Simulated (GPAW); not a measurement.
**CuF2 and the effect of the functional**

```
CELL_PARAMETERS angstrom
3.74701 0.00000 0.00000
0.00000 3.74701 0.00000
0.00000 0.00000 3.60731
ATOMIC_POSITIONS crystal
Cu 0.00000 0.00000 0.00000
F 0.00000 0.50000 0.00000
F 0.50000 0.00000 0.00000
```

The cell comes from a database or a generator and needn't be the stable form of this composition.

Kept alike: task band structure; k mesh 6 × 6 × 6; occupations fermi-dirac, width 0.05 eV; no spin polarisation. Program: GPAW, potentials by row: the program's PAW data sets (release 1.2.1) made for this functional (LDA); PAW data sets generated for this functional (PBEsol); GPAW PAW data sets (gpaw-data 1.2.1) (r2SCAN on files made for PBE), cutoff 800 eV. The mesh is that of the run's cell of 3 atoms. No spin-orbit coupling.

```csv
functional,pressure (GPa)
LDA,-7.11
PBEsol,-2.77
r2SCAN,-3.44
```

Pressure is positive in compression; the values hold the error of the finite cutoff, so their zero can differ a little from the energy's minimum. For a metal such a mesh leaves the last digits unconverged.

What does the functional change here?

The pressure runs from -7.11 (LDA) to -2.77 GPa (PBEsol). A positive pressure means that the functional's own cell is larger than the one given, a negative one that it is smaller.

Wall time of the runs with 3 atoms in the input: LDA band structure, 79 s; PBEsol band structure, 86 s; r2SCAN band structure, 3.5 min. They ran on one thread of Arm Neoverse V2. Each time covers all that its run computed. The hosts were shared, so the times are rough.
